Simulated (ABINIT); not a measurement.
NbB2:

```
Nb B
1.0
     3.08600    0.00000    0.00000
    -1.54300    2.67255    0.00000
     0.00000    0.00000    3.30600
Nb B
1 2
Direct
  0.00000 0.00000 0.00000
  0.66667 0.33333 0.50000
  0.33333 0.66667 0.50000
```

Base run:

```yaml
Program: ABINIT 10.8.3 (patched build)
Functional: PBE
Potentials_or_basis: JTH PAW PBE v2.0
Cutoff: 435 eV
k_mesh: 10 × 10 × 8
Occupations: fermi-dirac, width 0.05 eV
Spin: no spin polarisation
```

Its results: band gap on the k mesh none (metal or under the smearing width); pressure 5.8 GPa.

**Question.** The run is repeated on the same cell with these changes: functional from PBE to BLYP. What comes out?

**Answer.** Band gap on the k mesh none (metal or under the smearing width); pressure 14.6 GPa.

BLYP binds less tightly than PBE, so the same cell stands under more pressure.

Caveats: the atomic spheres overlap; the PAW data sets were made with another functional, which shifts forces and pressure a little (some runs).

Wall-clock times with 3 atoms in the input: PBE single point, 16 s on one thread of Arm Neoverse V2; BLYP band structure, 38 s on one thread of Arm Neoverse V1. Launch command: `abinit run.abi > log 2>&1`. This isn't a like-for-like benchmark. The hosts were shared with other jobs, which can slow a run.
